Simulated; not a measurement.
## InTe across functionals

```xyz
2
Lattice="0.0000 3.1198 3.1198 3.1198 0.0000 3.1198 3.1198 3.1198 0.0000" Properties=species:S:1:pos:R:3 pbc="T T T"
In    0.0000    0.0000    0.0000
Te    3.1198    3.1198    3.1198
```

Atoms are numbered in the order listed.

The conventional cell has a = 6.240 Å, b = 6.240 Å, c = 6.240 Å, α = 90.00°, β = 90.00°, γ = 90.00°. Around In (atom 1) lie 6 Te at 3.12 Å. Around Te (atom 2) lie 6 In at 3.12 Å.

The cell is the one relaxed in the Materials Project (mp-2597), not relaxed further here; entries there can be hypothetical.

No spin–orbit coupling, which matters for the heavy atoms here.

One fixed cell is solved with several functionals by full-potential LAPW, scalar-relativistically. A positive pressure means that the functional wants a larger cell.

The runs use a Γ-centred 9×9×9 k mesh, Fermi–Dirac smearing of 0.08 eV, basis error target 0.25 meV/atom, no spin polarisation.

```json
{"setting": "r²SCAN", "P (GPa)": "-0.04", "lowest level at Γ above −25 eV, from the valence-band top or, without a gap, the Fermi level (eV)": "-15.45"}
{"setting": "LDA", "P (GPa)": "-2.90", "lowest level at Γ above −25 eV, from the valence-band top or, without a gap, the Fermi level (eV)": "-14.57"}
{"setting": "PBEsol", "P (GPa)": "-1.57", "lowest level at Γ above −25 eV, from the valence-band top or, without a gap, the Fermi level (eV)": "-14.63"}
{"setting": "PBE", "P (GPa)": "1.11", "lowest level at Γ above −25 eV, from the valence-band top or, without a gap, the Fermi level (eV)": "-14.73"}
```

Timing: 4 timed runs behind this (inputs of 2 atoms) took 12 to 33 s of wall time each, on one thread (processor not recorded). The program was a development build.
